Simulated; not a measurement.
Method: DFT PBE, scalar-relativistic, plane waves, PAW. Settings: cutoff 420 eV, Γ-centred meshes spaced at most about 0.3 Å⁻¹, and about 0.25 Å⁻¹ or finer for metals (2π included), Gaussian smearing. No spin polarisation.

Temperature and zero-point effects are left out.

Question: Order these relaxed structures of MgAu by energy, lowest first, with the energy over the lowest of them.
A.

```xyz
2
Lattice="0.0000 3.0464 3.0464 3.0464 0.0000 3.0464 3.0464 3.0464 0.0000" Properties=species:S:1:pos:R:3 pbc="T T T"
Mg    0.0000    0.0000    0.0000
Au    4.5697    4.5697    4.5697
```

B.

```xyz
4
Lattice="4.6211 0.0000 0.0000 -2.3106 4.0020 0.0000 0.0000 0.0000 5.8786" Properties=species:S:1:pos:R:3 pbc="T T T"
Mg    0.0000    0.0000    1.5063
Mg    0.0000    0.0000    4.3723
Au    2.3106    1.3340    2.9393
Au    0.0000    2.6680    2.9393
```

C.

```xyz
4
Lattice="4.6612 0.0000 0.0000 -2.3306 4.0368 0.0000 0.0000 0.0000 5.4359" Properties=species:S:1:pos:R:3 pbc="T T T"
Mg    0.0000    2.6912    4.0769
Mg    2.3306    1.3456    1.3590
Au    0.0000    2.6912    1.3590
Au    2.3306    1.3456    4.0769
```

D.

```xyz
2
Lattice="2.9392 0.0000 0.0000 -1.4696 2.5454 0.0000 0.0000 0.0000 5.5413" Properties=species:S:1:pos:R:3 pbc="T T T"
Mg    0.0000    0.0000    0.0000
Au    0.0000    0.0000    2.7706
```

Answer: C (0 meV/atom), B (115 meV/atom), A (195 meV/atom), D (250 meV/atom). Forms: C P6_3/mmc; B P6/mmm; A zinc blende type, F-43m; D P6/mmm. Counting all near atoms (those within 1.25 times the shortest distance at each site; a plus sign parts nearer from farther groups): C has Mg 5, Au 5; B has Mg 8, Au 3+6; A has Mg 4, Au 4; D has Mg 8, Au 8. All come from invented guesses. The lowest form computed isn't among them: it has the caesium chloride type, space group Pm-3m (No. 221), 18.1 Å³/atom, is reached from a cell as deposited in COD and lies 0.39 eV/atom below the best shown.

These runs have no spin–orbit coupling, which can matter for Au. Cells relaxed within their symmetry can be saddle points. Some structure types and database cells were kept out of the candidates from the start, so a known form may be missing.
